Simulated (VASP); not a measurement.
# ZnCr2Se4 (Fd-3m) in VASP: electric field gradients with PBEsol+U

Aim: the electric field gradients of ZnCr2Se4 with PBEsol+U.

Everything below comes from runs of VASP 6.6.1. Logs are shortened: lines on timing, memory, paths and dates and some standing lists are left out, and cuts for length are marked.

## Step 1: The structure

Symmetry: Fd-3m, No. 227, cubic system. Conventional cell: a = 10.440 Å, b = 10.440 Å, c = 10.440 Å, α = 90.00°, β = 90.00°, γ = 90.00°. Zn (site symmetry -43m) has 4 Se at 2.44 Å as nearest neighbours. Around Cr (site symmetry -3m) lie 6 Se at 2.51 Å. Se (site symmetry 3m) is surrounded by 1 Zn at 2.44 Å and 3 Cr at 2.51 Å.

## Step 2: Electric field gradients, PBEsol+U, collinear spin, ferromagnetic start

INCAR

```
SYSTEM = ZnCr2Se4
PREC = Accurate
ENCUT = 600
EDIFF = 1E-7
ISMEAR = -1
SIGMA = 0.05
LREAL = .False.
LASPH = .True.
NELM = 150
ALGO = Normal
ISIF = 2
LWAVE = .False.
LCHARG = .False.
ISPIN = 2
MAGMOM = 0 0 3 3 3 3 0 0 0 0 0 0 0 0
LORBIT = 11
LMAXMIX = 4
LDAU = .True.
LDAUTYPE = 2
LDAUL = -1 2 -1
LDAUU = 0 3.7 0
LDAUJ = 0 0 0
LDAUPRINT = 1
GGA = PS
LEFG = .True.
```

KPOINTS

```
Automatic mesh
0
Gamma
  6 6 6
  0 0 0
```

POSCAR

```
ZnCr2Se4
1.0
    0.0000000000      5.2200000000      5.2200000000
    5.2200000000      0.0000000000      5.2200000000
    5.2200000000      5.2200000000      0.0000000000
Zn Cr Se
2 4 8
Direct
    0.0000000000      0.0000000000      0.0000000000
    0.2500000000      0.2500000000      0.2500000000
    0.6250000000      0.6250000000      0.6250000000
    0.1250000000      0.6250000000      0.6250000000
    0.6250000000      0.6250000000      0.1250000000
    0.6250000000      0.1250000000      0.6250000000
    0.3849000000      0.3849000000      0.3849000000
    0.4047000000      0.8651000000      0.8651000000
    0.3849000000      0.3849000000      0.8453000000
    0.8651000000      0.4047000000      0.8651000000
    0.8453000000      0.3849000000      0.3849000000
    0.8651000000      0.8651000000      0.8651000000
    0.3849000000      0.8453000000      0.3849000000
    0.8651000000      0.8651000000      0.4047000000
```

Potentials or basis: VASP PAW PBE potentials, release 64 (Zn, Cr_sv, Se).

Command:

```console
> cat potpaw_PBE.64/Zn/POTCAR potpaw_PBE.64/Cr_sv/POTCAR potpaw_PBE.64/Se/POTCAR > POTCAR
> mpirun -np 1 vasp_std > vasp.out
```

OUTCAR:

```text
SYSTEM = ZnCr2Se4
   PREC = Accurate
   ENCUT = 600
   EDIFF = 1E-7
   ISMEAR = -1
   LREAL = .False.
   LASPH = .True.
   NELM = 150
   ISIF = 2
   ISPIN = 2
   LORBIT = 11
   GGA = PS

 ion  position               nearest neighbor table
   1  0.000  0.000  0.000-   8 2.44  10 2.44  14 2.44  12 2.44
   2  0.250  0.250  0.250-   9 2.44  11 2.44  13 2.44   7 2.44
   3  0.625  0.625  0.625-   8 2.51   9 2.51  10 2.51  11 2.51  13 2.51  14 2.51
   4  0.125  0.625  0.625-   7 2.51  12 2.51  10 2.51   9 2.51  13 2.51  14 2.51
   5  0.625  0.625  0.125-   7 2.51  12 2.51  10 2.51  11 2.51   8 2.51  13 2.51
   6  0.625  0.125  0.625-   7 2.51  12 2.51   9 2.51  11 2.51   8 2.51  14 2.51
   7  0.385  0.385  0.385-   2 2.44   4 2.51   5 2.51   6 2.51
   8  0.405  0.865  0.865-   1 2.44   3 2.51   5 2.51   6 2.51
   9  0.385  0.385  0.845-   2 2.44   3 2.51   4 2.51   6 2.51
  10  0.865  0.405  0.865-   1 2.44   3 2.51   4 2.51   5 2.51
  11  0.845  0.385  0.385-   2 2.44   3 2.51   5 2.51   6 2.51
  12  0.865  0.865  0.865-   1 2.44   4 2.51   5 2.51   6 2.51
  13  0.385  0.845  0.385-   2 2.44   3 2.51   4 2.51   5 2.51
  14  0.865  0.865  0.405-   1 2.44   3 2.51   4 2.51   6 2.51

  LATTYP: Found a face centered cubic cell.
 ALAT       =    10.4400000000

  Lattice vectors:

 A1 = (   0.0000000000,   5.2200000000,   5.2200000000)
 A2 = (   5.2200000000,   0.0000000000,   5.2200000000)
 A3 = (   5.2200000000,   5.2200000000,   0.0000000000)

Analysis of symmetry for initial positions (statically):
=====================================================================
 Subroutine PRICEL returns:
 Original cell was already a primitive cell.

 Routine SETGRP: Setting up the symmetry group for a
 face centered cubic supercell.

 Subroutine GETGRP returns: Found 48 space group operations
 (whereof 24 operations were pure point group operations)
 out of a pool of 48 trial point group operations.

The static configuration has the point symmetry T_d .
 The point group associated with its full space group is O_h .

Analysis of symmetry for dynamics (positions and initial velocities):
=====================================================================
 Subroutine PRICEL returns:
 Original cell was already a primitive cell.

 Routine SETGRP: Setting up the symmetry group for a
 face centered cubic supercell.

 Subroutine GETGRP returns: Found 48 space group operations
 (whereof 24 operations were pure point group operations)
 out of a pool of 48 trial point group operations.

The dynamic configuration has the point symmetry T_d .
 The point group associated with its full space group is O_h .

Analysis of structural, dynamic, and magnetic symmetry:
=====================================================================
 Subroutine PRICEL returns:
 Original cell was already a primitive cell.

 Routine SETGRP: Setting up the symmetry group for a
 face centered cubic supercell.

 Subroutine GETGRP returns: Found 48 space group operations
 (whereof 24 operations were pure point group operations)
 out of a pool of 48 trial point group operations.

The overall configuration has the point symmetry T_d .
 The point group associated with its full space group is O_h .

 Subroutine INISYM returns: Found 48 space group operations
 (whereof 24 operations are pure point group operations),
 and found     1 'primitive' translations

----------------------------------------------------------------------------------------

                                     Primitive cell

  volume of cell :     284.4733

  direct lattice vectors                    reciprocal lattice vectors
     0.000000000  5.220000000  5.220000000    -0.095785441  0.095785441  0.095785441
     5.220000000  0.000000000  5.220000000     0.095785441 -0.095785441  0.095785441
     5.220000000  5.220000000  0.000000000     0.095785441  0.095785441 -0.095785441

  length of vectors
     7.382194796  7.382194796  7.382194796     0.165905250  0.165905250  0.165905250

  position of ions in fractional coordinates (direct lattice)
     0.000000000  0.000000000  0.000000000
     0.250000000  0.250000000  0.250000000
     0.625000000  0.625000000  0.625000000
     0.125000000  0.625000000  0.625000000
     0.625000000  0.625000000  0.125000000
     0.625000000  0.125000000  0.625000000
     0.384900000  0.384900000  0.384900000
     0.404700000  0.865100000  0.865100000
     0.384900000  0.384900000  0.845300000
     0.865100000  0.404700000  0.865100000
     0.845300000  0.384900000  0.384900000
     0.865100000  0.865100000  0.865100000
     0.384900000  0.845300000  0.384900000
     0.865100000  0.865100000  0.404700000
[... 1534 lines left out ...]
     75       6.3699      0.00000
     76       6.3699      0.00000
 Fermi energy:         4.9304491967

 spin component 2

 k-point     1 :       0.0000    0.0000    0.0000
  band No.  band energies     occupation
      1     -64.9998      1.00000
      2     -64.9987      1.00000
      3     -64.9987      1.00000
      4     -64.9987      1.00000
      5     -36.5078      1.00000
      6     -36.5078      1.00000
[... 1253 lines left out ...]
     75       8.4852      0.00000
     76       8.4852      0.00000
 [bands above 76 left out]

------------------------ aborting loop because EDIFF is reached ----------------------------------------

  FORCE on cell =-STRESS in cart. coord.  units (eV):
  Direction    XX          YY          ZZ          XY          YZ          ZX
  --------------------------------------------------------------------------------------
  -------------------------------------------------------------------------------------
  Total        2.6613687      2.6613687      2.6613687      0.0000000      0.0000000     -0.0000000
  in kB       14.9890502     14.9890502     14.9890502      0.0000000      0.0000000     -0.0000000
  external PRESSURE =      14.9890502 kB  Pullay stress =       0.0000000 kB

 VOLUME and BASIS-vectors are now :
 -----------------------------------------------------------------------------
  energy-cutoff  :      600.00
  volume of cell :      284.47
      direct lattice vectors                 reciprocal lattice vectors
     0.000000000  5.220000000  5.220000000    -0.095785441  0.095785441  0.095785441
     5.220000000  0.000000000  5.220000000     0.095785441 -0.095785441  0.095785441
     5.220000000  5.220000000  0.000000000     0.095785441  0.095785441 -0.095785441

 POSITION                                       TOTAL-FORCE (eV/Angst)
 -----------------------------------------------------------------------------------
      0.00000      0.00000      0.00000        -0.000000     -0.000000     -0.000000
      2.61000      2.61000      2.61000        -0.000000     -0.000000     -0.000000
      6.52500      6.52500      6.52500        -0.000000     -0.000000     -0.000000
      6.52500      3.91500      3.91500        -0.000000     -0.000000     -0.000000
      3.91500      3.91500      6.52500        -0.000000     -0.000000     -0.000000
      3.91500      6.52500      3.91500        -0.000000     -0.000000     -0.000000
      4.01836      4.01836      4.01836        -0.149718     -0.149718     -0.149718
      9.03164      6.62836      6.62836         0.149718     -0.149718     -0.149718
      6.42164      6.42164      4.01836         0.149718      0.149718     -0.149718
      6.62836      9.03164      6.62836        -0.149718      0.149718     -0.149718
      4.01836      6.42164      6.42164        -0.149718      0.149718      0.149718
      9.03164      9.03164      9.03164         0.149718      0.149718      0.149718
      6.42164      4.01836      6.42164         0.149718     -0.149718      0.149718
      6.62836      6.62836      9.03164        -0.149718     -0.149718      0.149718
 -----------------------------------------------------------------------------------
    total drift:                               -0.000000      0.000000      0.000000

  FREE ENERGIE OF THE ION-ELECTRON SYSTEM (eV)
  ---------------------------------------------------
  free  energy   TOTEN  =       -73.4980350107 eV

  energy  without entropy=      -73.4977845038  energy(sigma->0) =      -73.49790976

 Electric field gradients (V/A^2)
---------------------------------------------------------------------
 ion       V_xx      V_yy      V_zz      V_xy      V_xz      V_yz
---------------------------------------------------------------------
   1       0.000    -0.000    -0.000    -0.005    -0.005    -0.005
   2       0.000    -0.000    -0.000    -0.005    -0.005    -0.005
   3      -0.000     0.000    -0.000    -5.556    -5.556    -5.556
   4      -0.000     0.000     0.000     5.544     5.544    -5.556
   5       0.000     0.000    -0.000    -5.556     5.544     5.544
   6       0.000    -0.000     0.000     5.544    -5.556     5.544
   7      -0.000    -0.000     0.000    38.474    38.474    38.474
   8       0.000    -0.000    -0.000   -38.473   -38.473    38.474
   9      -0.000    -0.000     0.000    38.474   -38.473   -38.473
  10      -0.000     0.000    -0.000   -38.473    38.474   -38.473
  11       0.000    -0.000    -0.000   -38.473   -38.473    38.474
  12      -0.000    -0.000     0.000    38.474    38.474    38.474
  13      -0.000     0.000    -0.000   -38.473    38.474   -38.473
  14      -0.000    -0.000     0.000    38.474   -38.473   -38.473
---------------------------------------------------------------------

 Electric field gradients after diagonalization (V/A^2)
 (convention: |V_zz| > |V_xx| > |V_yy|)
----------------------------------------------------------------------
 ion       V_xx      V_yy      V_zz     asymmetry (V_yy - V_xx)/ V_zz
----------------------------------------------------------------------
   1       0.005     0.005    -0.010       0.000
   2       0.005     0.005    -0.010       0.000
   3       5.556     5.556   -11.111       0.000
   4       5.556     5.540   -11.096       0.001
   5       5.556     5.540   -11.096       0.001
   6       5.556     5.540   -11.096       0.001
   7     -38.474   -38.474    76.947       0.000
   8     -38.474   -38.473    76.947       0.000
   9     -38.474   -38.473    76.947       0.000
  10     -38.474   -38.473    76.947       0.000
  11     -38.474   -38.473    76.947       0.000
  12     -38.474   -38.474    76.947       0.000
  13     -38.474   -38.473    76.947       0.000
  14     -38.474   -38.473    76.947       0.000
----------------------------------------------------------------------

           NMR quadrupolar parameters

 Cq : quadrupolar parameter    Cq=e*Q*V_zz/h
 eta: asymmetry parameters     (V_yy - V_xx)/ V_zz
 Q  : nuclear electric quadrupole moment in mb (millibarn)
----------------------------------------------------------------------
 ion       Cq(MHz)       eta       Q (mb)
----------------------------------------------------------------------
   1      -0.000       0.000       1.000
   2      -0.000       0.000       1.000
   3      -0.027       0.000       1.000
   4      -0.027       0.001       1.000
   5      -0.027       0.001       1.000
   6      -0.027       0.001       1.000
   7       0.186       0.000       1.000
   8       0.186       0.000       1.000
   9       0.186       0.000       1.000
  10       0.186       0.000       1.000
  11       0.186       0.000       1.000
  12       0.186       0.000       1.000
  13       0.186       0.000       1.000
  14       0.186       0.000       1.000
----------------------------------------------------------------------

 total charge

# of ion       s       p       d       tot
------------------------------------------
    1        0.542   0.452   9.781  10.775
    2        0.542   0.452   9.781  10.775
    3        2.124   5.990   3.561  11.674
    4        2.124   5.990   3.561  11.674
    5        2.124   5.990   3.561  11.674
    6        2.124   5.990   3.561  11.674
    7        1.441   2.439   0.036   3.916
    8        1.441   2.439   0.036   3.916
    9        1.441   2.439   0.036   3.916
   10        1.441   2.439   0.036   3.916
   11        1.441   2.439   0.036   3.916
   12        1.441   2.439   0.036   3.916
   13        1.441   2.439   0.036   3.916
   14        1.441   2.439   0.036   3.916
--------------------------------------------------
tot         21.105  44.375  34.094  99.575

 magnetization (x)

# of ion       s       p       d       tot
------------------------------------------
    1        0.005   0.007  -0.007   0.006
    2        0.005   0.007  -0.007   0.006
    3        0.021   0.016   2.851   2.889
    4        0.021   0.016   2.851   2.889
    5        0.021   0.016   2.851   2.889
    6        0.021   0.016   2.851   2.889
    7       -0.007  -0.116   0.009  -0.114
    8       -0.007  -0.116   0.009  -0.114
    9       -0.007  -0.116   0.009  -0.114
   10       -0.007  -0.116   0.009  -0.114
   11       -0.007  -0.116   0.009  -0.114
   12       -0.007  -0.116   0.009  -0.114
   13       -0.007  -0.116   0.009  -0.114
   14       -0.007  -0.116   0.009  -0.114
--------------------------------------------------
tot          0.037  -0.845  11.464  10.656
```

Run time: 28 min. Hardware: 1 thread of Intel Xeon Platinum 8488C (Sapphire Rapids), shared host; peak memory 1.1 GiB.

What came out:

```yaml
Free_energy: -73.4980 eV
Pressure: 1.5 GPa
Largest_force: 0.259 eV/Å
Band_gap_on_the_k_mesh: 0.36 eV, direct
Net_moment: 12.00 μB per cell
Site_moments: Zn +0.01; Cr +2.89; Se -0.11 μB
Valence_electrons_inside_the_program's_atomic_spheres: Zn 10.78; Cr 11.67; Se 3.92
```

Forces on the atoms (eV/Å):
```
Zn   0.000  0.000  0.000
Zn   0.000  0.000  0.000
Cr   0.000  0.000  0.000
Cr   0.000  0.000  0.000
Cr   0.000  0.000  0.000
Cr   0.000  0.000  0.000
Se  -0.150 -0.150 -0.150
Se   0.150 -0.150 -0.150
Se   0.150  0.150 -0.150
Se  -0.150  0.150 -0.150
Se  -0.150  0.150  0.150
Se   0.150  0.150  0.150
Se   0.150 -0.150  0.150
Se  -0.150 -0.150  0.150
```

Levels at points of the mesh, in eV from the valence-band top:
Spin up:
```
           k point  band 67  band 68  band 69  band 70  band 71  band 72  band 73  band 74
(0.00, 0.00, 0.00)    -1.69     0.00     0.00     0.00     2.00     2.14     2.14     2.14
(0.50, 0.00, 0.00)    -1.09    -1.09    -0.48    -0.48     0.98     1.42     1.42     1.70
(0.50, 0.50, 0.00)    -0.93    -0.93    -0.73    -0.73     0.74     0.74     0.83     0.83
```
Spin down:
```csv
k point,band 54,band 55,band 56,band 57,band 58,band 59,band 60,band 61,band 62,band 63
"(0.00, 0.00, 0.00)",-1.69,-1.69,-0.07,-0.07,-0.07,0.36,1.51,1.51,2.08,2.44
"(0.50, 0.00, 0.00)",-1.32,-1.28,-1.28,-0.62,-0.62,1.91,1.95,2.14,2.14,2.55
"(0.50, 0.50, 0.00)",-1.73,-1.34,-1.34,-1.21,-1.21,1.78,1.78,2.52,2.52,2.68
```

Electric field gradients, principal values (V/Å²):
```tsv
atom	Vxx	Vyy	Vzz
1 Zn	0.005	0.005	-0.010
2 Zn	0.005	0.005	-0.010
3 Cr	5.556	5.556	-11.111
4 Cr	5.540	5.556	-11.096
5 Cr	5.540	5.556	-11.096
6 Cr	5.540	5.556	-11.096
7 Se	-38.474	-38.474	76.947
8 Se	-38.473	-38.474	76.947
9 Se	-38.473	-38.474	76.947
10 Se	-38.473	-38.474	76.947
11 Se	-38.473	-38.474	76.947
12 Se	-38.474	-38.474	76.947
13 Se	-38.473	-38.474	76.947
14 Se	-38.473	-38.474	76.947
```

Eigenvalues of the final occupation matrices:
| site | spin | trace | eigenvalues |
| --- | --- | --- | --- |
| site 3 d | 1 | 3.22 | 0.35 0.35 0.84 0.85 0.85 |
| site 3 d | 2 | 0.36 | 0.02 0.02 0.02 0.15 0.15 |
| site 4 d | 1 | 3.22 | 0.35 0.35 0.84 0.85 0.85 |
| site 4 d | 2 | 0.36 | 0.02 0.02 0.02 0.15 0.15 |
| site 5 d | 1 | 3.22 | 0.35 0.35 0.84 0.85 0.85 |
| site 5 d | 2 | 0.36 | 0.02 0.02 0.02 0.15 0.15 |
| site 6 d | 1 | 3.22 | 0.35 0.35 0.84 0.85 0.85 |
| site 6 d | 2 | 0.36 | 0.02 0.02 0.02 0.15 0.15 |

Caveat: the PAW data sets were made with another functional, which shifts forces and pressure a little; only a ferromagnetic start was run, and an antiferromagnetic order may lie lower in energy. A k mesh can miss the band edges.
